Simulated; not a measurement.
## AlNi₃ as a strained film

The calculation used DFT PBEsol, scalar-relativistic, plane waves, PAW. (420 eV cutoff, 14×14×14 k-mesh, Gaussian smearing of 0.10 eV, collinear spin)

Starting point, cell and atoms relaxed:

```
Al Ni
1.0
     3.51909    0.00000    0.00000
     0.00000    3.51909    0.00000
     0.00000    0.00000    3.51909
Al Ni
1 3
Direct
  0.00000 0.00000 0.00000
  0.00000 0.50000 0.50000
  0.50000 0.00000 0.50000
  0.50000 0.50000 0.00000
```

The a-b plane is strained alike in both directions, as on a substrate, while c and the atoms relax within the symmetry that the strain leaves. Stress is positive in compression; energies are free energies at the smearing used, per atom. In a metal the modulus and the response of c depend on the k mesh and the smearing, and in simple metals such as Al they can be off by tens of per cent.

```tsv
strain (%)	c (Å)	σ in plane (GPa)	ΔE (meV/atom)
-3.0	3.6464	8.51	16.26
-2.0	3.6050	5.28	6.90
-1.0	3.5624	2.49	1.65
+0.0	3.5191	0.01	0.00
+1.0	3.4746	-2.12	1.47
+2.0	3.4276	-3.83	5.57
+3.0	3.3765	-5.05	11.60
```

Question: Get the biaxial modulus twice, from the stresses and from the energies of the innermost pair.

Answer: From stress: M = −Δσ/Δε = (2.49 − (-2.12)) / 0.020 = 230 GPa. Two in-plane directions each store σε/2, so the energy density is Mε²: M = (mean ΔE)/(V ε²) = 1.56 meV / (10.895 Å³ × 0.010²) × 0.16022 GPa Å³/meV = 229 GPa. The two agree.

Question: How well does Mε², with M from the stresses, predict the outermost points?

Answer: 14.1 meV predicted against 16.3 computed at -3.0 %; 14.1 meV predicted against 11.6 computed at +3.0 %. Compression costs more than stretching, the usual sign of bonds that stiffen as they shorten.

Question: How does c respond, and up to what thickness can a film with 1 % or 2 % misfit stay coherent on a thick substrate?

Answer: c answers with ε_c = −1.25 ε. In an isotropic solid that ratio is 2ν/(1 − ν), so ν = r/(2 + r) = 0.38. A film of thickness h stores Mε²h per area, 23.0 mJ/m² per nm at 1 %. The Matthews–Blakeslee balance for pure edge misfit dislocations, h = b/(8πf(1 + ν)) × (ln(h/b) + 1), with b taken as the in-plane vector a = 3.52 Å, solved by iteration, gives 3.3 nm at f = 1 % and 1.1 nm at 2 %. This is an isotropic estimate in which the moduli cancel; the real Burgers vector, glide system, anisotropy and slow kinetics can shift it by a factor of a few, mostly upward.

Wall times with 4 atoms in the input, where recorded: PBEsol single point, 15 s on one thread of Intel Xeon 6975P-C (Granite Rapids); PBEsol cell relaxation (6 runs), 2.2 to 3.6 min each on one thread of Intel Xeon Platinum 8559C (Emerald Rapids). Launch command: `dft run input.yaml --threads 1 --pin off --max-ram 2560MiB --backend cpu --events-out ev --progress --plain --runs-dir out`. This isn't a like-for-like benchmark. The hosts were shared, so the times are rough. The program was a development build.
